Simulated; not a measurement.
# BeCo: further runs on the relaxed cell

The task here is to estimate one member of a computed series from the others.

Program: an electronic-structure code. Level of theory: DFT PBEsol, scalar-relativistic, plane waves, PAW. These are calculated values, not measurements.

2 further runs of the same task are left out: 2 set aside as unsound or not needed.

## The structure to begin with

The structure is cubic, space group Pm-3m (No. 221). The conventional cell has a = 2.566 Å, b = 2.566 Å, c = 2.566 Å, α = 90.00°, β = 90.00°, γ = 90.00°. Be (site symmetry m-3m) has 8 Co at 2.22 Å in its first shell of neighbours. Around Co (site symmetry m-3m) lie 8 Be at 2.22 Å.

Coordinates:

```
CELL_PARAMETERS angstrom
2.56590 0.00000 0.00000
0.00000 2.56590 0.00000
0.00000 0.00000 2.56590
ATOMIC_POSITIONS crystal
Be 0.00000 0.00000 0.00000
Co 0.50000 0.50000 0.50000
```

This cell was relaxed beforehand with the same method: volume 8.45 Å³/atom, gap on the mesh none (metal), site moments up to 0.4 μB.

The first run:

Input file input.yaml:

```yaml
crystal:
  lattice:
    - [2.5658990162, 0.0, 0.0]
    - [0.0, 2.5658990162, 0.0]
    - [0.0, 0.0, 2.5658990162]
  atoms:
    - { symbol: Be, position: [0.0, 0.0, 0.0] }
    - { symbol: Co, position: [0.5, 0.5, 0.5], spin: 0.46 }
basis:
  ecutwfc: 420
kpoints:
  mp_grid: { grid: [16, 16, 16] }
  band_path:
    path:
      - [[0.0, 0.0, 0.0], [0.0, 0.5, 0.0], [0.5, 0.5, 0.0], [0.0, 0.0, 0.0], [0.5, 0.5, 0.5], [0.0, 0.5, 0.0]]
      - [[0.5, 0.5, 0.5], [0.5, 0.5, 0.0]]
    npoints: 14
hamiltonian:
  xc: pbesol
scf:
  occupations: { method: gaussian, width: 0.1 }
  n_extra_bands: 6
output:
  forces: true
  stress: true
  eigenvalues: true
  populations: true
  dos: { projected: true, de: 0.02, nscf_kmesh: { grid: [24, 24, 24] } }
  bader: true
  write_density: true
  write_potential: true
  elf: true
  volumetric_format: npy
magnetization:
  spin_polarized: true
checkpoint:
  read: start.run
  write: ck
  compress: false
  write_wavefunctions: false
  write_every: 100000
```

On the command line:

```
dft run input.yaml --threads 1 --pin off --max-ram 2560MiB --backend cpu --events-out ev --progress --plain --runs-dir out
```

Steps of the session up to this table: Static run: bands, density of states and charges; Back to the database's cell; Volume × 0.97; The cell scaled to 1.03 of its volume; The cell scaled to 0.94 of its volume; Point at V/V0 = 1.06; Volume × 0.91; The cell scaled to 1.10 of its volume; Volume × 0.88.

One table of the session follows, with a row left open; its other results are not shown here.

It belongs to the step «Equation of state». 

```
volume (Å³/atom)  energy above the lowest point (meV/atom)  pressure (GPa)  largest moment (μB)
           7.433                                     101.2           35.58                 0.29
           7.687                                      53.9           24.53                 0.33
           7.940                                      22.7           15.08                 0.37
           8.193                                         ?               ?                    ?
           8.447                                       0.0            0.05                 0.41
           8.700                                       4.8           -5.91                 0.43
           8.954                                      18.3          -11.01                 0.45
           9.291                                      47.8          -16.70                 0.47
```

Q: Estimate the row for volume (Å³/atom) = 8.193 from the others.

Worked estimate for «energy above the lowest point (meV/atom)». A straight line through the neighbours (7.940, 22.7) and (8.447, 0.0) gives 22.7 + (0.0 − 22.7) × (8.193 − 7.940) / (8.447 − 7.940) = 11.4; a parabola fitted to 4 rows on both sides gives 5.4.

The run gave: energy above the lowest point (meV/atom): 5.4; pressure (GPa): 6.99; largest moment (μB): 0.39. In «energy above the lowest point (meV/atom)» the line misses by +6.0 and the parabola by 0.0.

To keep in mind: Warnings in the runs' records: stability check not made.

Timing: 10 of the runs behind this (inputs of 2 atoms) took 3.7 to 27 s of wall time each (median 9.2 s), on one thread of AMD EPYC 9R45 (Zen 5) or Arm Neoverse V1. Of these: PBEsol single point (8 runs), 3.7 to 10 s each; PBEsol cell relaxation, 22 s. The times give a sense of scale, and aren't a controlled comparison. The hosts were shared with other jobs. The program was a development build.
